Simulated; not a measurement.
## Trial inputs on InHg

The reference input for the program (plane-wave DFT with PAW):

```yaml
crystal:
  lattice:
    - [1.7860015713, 1.031148488, 4.38933]
    - [-1.7860015713, 1.031148488, 4.38933]
    - [0.0, -2.062296976, 4.38933]
  atoms:
    - { symbol: In, position: [0.5, 0.5, 0.5] }
    - { symbol: Hg, position: [0.0, 0.0, 0.0] }
basis:
  ecutwfc: 420
kpoints:
  mp_grid: { grid: [6, 6, 6] }
hamiltonian:
  xc: pbe
scf:
  occupations: { method: gaussian, width: 0.1 }
output:
  forces: true
  stress: true
  eigenvalues: true
```

Command:

```bash
dft run input.yaml --threads 1 --pin off --max-ram 1331MiB --backend cpu --events-out ev --progress --plain --runs-dir out
```

The run converges in 6 SCF iterations on 32 irreducible k-points: pressure 4.15 GPa, no gap.

The inputs are trials, many of them unsound on purpose. Their numbers show the effect of the settings and aren't properties of the material. Each trial's input is given as a difference from the reference's; energies are extrapolated to zero smearing where there is one, and pressure is positive in compression.

Question: Trial 1 (volume scaled):

```diff
 crystal:
   lattice:
-    - [1.7860015713, 1.031148488, 4.38933]
-    - [-1.7860015713, 1.031148488, 4.38933]
-    - [0.0, -2.062296976, 4.38933]
+    - [1.8819602978, 1.0865502845, 4.625160989]
+    - [-1.8819602978, 1.0865502845, 4.625160989]
+    - [0.0, -2.1731005691, 4.625160989]
 kpoints:
-  mp_grid: { grid: [6, 6, 6] }
+  mp_grid: { grid: [3, 3, 3], shift: [0, 0, 0.5] }
 hamiltonian:
+  hubbard:
+    sites: [{ species: In, l: d, u: 7.1, j: 0.66 }]
+    projectors: atomic
```

What does the program give?

Answer: The run converges in 7 SCF iterations on 10 irreducible k-points: pressure -1.90 GPa, no gap. It warns that the count of filled bands differs between k-points; that the mesh lowers the symmetry. Under a U the state reached may not be the lowest.

Question: Trial 2:

```diff
 scf:
-  occupations: { method: gaussian, width: 0.1 }
+  occupations: { method: fermi_dirac, width: "100 K" }
+  mixing: { preconditioner: none }
+  initial_density: { chi_scale: 0, normalization: atom }
+  convergence: { dr2_threshold: "1e-3 eV" }
+  max_iter: 63
```

How does this run end?

Answer: The run converges in 4 SCF iterations on 32 irreducible k-points: energy 0.22 meV per atom below the reference, pressure 4.12 GPa, no gap. It warns that the SCF threshold is loose for the forces; that not every printed level is settled; that the SCF threshold is loose for the stress.

Question: Trial 3:

```diff
 output:
+  dos: {}
```

How does this run end?

Answer: The run converges in 6 SCF iterations on 32 irreducible k-points: the reference's energy to 0.01 meV per atom, pressure 4.15 GPa, no gap.

Question: Trial 4:

```diff
 basis:
-  ecutwfc: 420
+  ecutwfc: 500
 hamiltonian:
-  xc: pbe
+  xc: r2scan
 scf:
+  max_iter: 80
+  convergence: { dr2_threshold: "1e-5 eV" }
```

What happens?

Answer: The run converges in 6 SCF iterations on 32 irreducible k-points: pressure 1.88 GPa, no gap. It warns that the SCF threshold is loose for the forces; that the SCF threshold is loose for the stress.

Question: Trial 5:

```diff
 hamiltonian:
+  dispersion: d3bj
 scf:
+  eigensolver: { kind: davidson }
+  max_iter: 85
```

What happens?

Answer: The run converges in 6 SCF iterations on 32 irreducible k-points: pressure 1.47 GPa, no gap.

Question: Trial 6 (origin moved):

```diff
 crystal:
   atoms:
-    - { symbol: In, position: [0.5, 0.5, 0.5] }
-    - { symbol: Hg, position: [0.0, 0.0, 0.0] }
+    - { symbol: In, position: [1.018, 0.643, 1.286] }
+    - { symbol: Hg, position: [0.518, 0.143, 0.786] }
 scf:
-  occupations: { method: gaussian, width: 0.1 }
+  occupations: { method: fermi_dirac, width: "0.005 Ry" }
+  mixing:
+    algorithm: msr1
+    beta: 0.17
+    ndim: 1
+    preconditioner: local_kerker
+    q_tf: 0.94
+  max_iter: 52
```

What happens?

Answer: The run converges in 30 SCF iterations on 32 irreducible k-points: energy 0.14 meV per atom above the reference, pressure 4.24 GPa, no gap.

Question: Trial 7 (origin moved):

```diff
 crystal:
   atoms:
-    - { symbol: In, position: [0.5, 0.5, 0.5] }
-    - { symbol: Hg, position: [0.0, 0.0, 0.0] }
+    - { symbol: In, position: [0.994, 0.503, 0.738] }
+    - { symbol: Hg, position: [0.494, 0.003, 0.238] }
 kpoints:
-  mp_grid: { grid: [6, 6, 6] }
+  mp_grid: { kspacing: 1.4 }
```

What happens?

Answer: The run converges in 7 SCF iterations on 4 irreducible k-points: energy 266 meV per atom below the reference, pressure -2.45 GPa, no gap.

Question: Trial 8 (one atom moved):

```diff
 crystal:
   atoms:
-    - { symbol: In, position: [0.5, 0.5, 0.5] }
+    - { symbol: In, position: [0.5151883469, 0.5151883469, 0.5151883469] }
```

What does the program give?

Answer: The run converges in 6 SCF iterations on 32 irreducible k-points: energy 56.3 meV per atom above the reference, pressure 5.42 GPa, largest force 1.131 eV/Å, no gap.

Question: Trial 9:

```diff
 basis:
-  ecutwfc: 420
+  ecutwfc: "34 Ry"
+  precision: f64
```

How does this run end?

Answer: The run converges in 6 SCF iterations on 32 irreducible k-points: energy 1.04 meV per atom below the reference, pressure 4.15 GPa, no gap.

Question: Trial 10:

```diff
 scf:
+  mixing: { algorithm: msr1, beta: 0.39, globalisation: backtrack }
+  max_iter: 68
```

What happens?

Answer: The program refuses the input:

```text
Error: inconsistent input (scf.mixing.globalisation, scf.mixing.algorithm): a globalisation arm cannot compose with algorithm: msr1 — msr1 already controls and certifies its own steps through its trust region, and a second step-length controller rescaling those steps invalidates its predictive record …
```

Next try, with these keys changed back:

```diff
 scf:
-  mixing: { algorithm: msr1, beta: 0.39, globalisation: backtrack }
```

The run converges in 6 SCF iterations on 32 irreducible k-points: the reference's energy to 0.01 meV per atom, pressure 4.15 GPa, no gap.

Question: Trial 11:

```diff
 basis:
-  ecutwfc: 420
+  ecutwfc: 340
 kpoints:
-  mp_grid: { grid: [6, 6, 6] }
+  mp_grid: { grid: [3, 3, 3] }
+  band_path: { path: [[0, 0, 0], [0.5, 0, 0], [0.5, 0.5, 0.5]], npoints: 4 }
 scf:
-  occupations: { method: gaussian, width: 0.1 }
+  occupations: { method: fermi_dirac, width: "1000 K" }
+  n_extra_bands: 3
+  mixing: { ndim: 1 }
+  initial_density: { chi_scale: 0, normalization: atom }
+  eigensolver: { real_solve: false }
+  max_iter: 60
```

What happens?

Answer: The run converges in 17 SCF iterations on 6 irreducible k-points: energy 22.2 meV per atom above the reference, pressure 4.80 GPa, no gap. It warns that the cutoff lies under the recommended one, 420 eV for these potentials.

Question: Trial 12 (origin moved):

```diff
 crystal:
   atoms:
-    - { symbol: In, position: [0.5, 0.5, 0.5] }
-    - { symbol: Hg, position: [0.0, 0.0, 0.0] }
+    - { symbol: In, position: [0.822, 0.66, 0.731] }
+    - { symbol: Hg, position: [0.322, 0.16, 0.231] }
 scf:
-  occupations: { method: gaussian, width: 0.1 }
+  occupations: { method: gaussian, width: "0.01 Ry" }
+magnetization:
+  spin_polarized: true
+  initial_magnetization: 0.0
```

What does the program give?

Answer: The run converges in 7 SCF iterations on 32 irreducible k-points: energy 0.11 meV per atom above the reference, pressure 4.20 GPa, no gap, cell moment 0.00 μB. It warns that no starting moments were given.

Wall time of the runs with 2 atoms in the input, where recorded: PBE+U single point, 3 s; PBE single point (10 runs), 1.9 to 9.5 s each; PBE+D3(BJ) single point, 6 s; r2SCAN single point, 10 s. They ran on one thread (processor not recorded). The times give a sense of scale, and aren't a controlled comparison. The program was a development build.
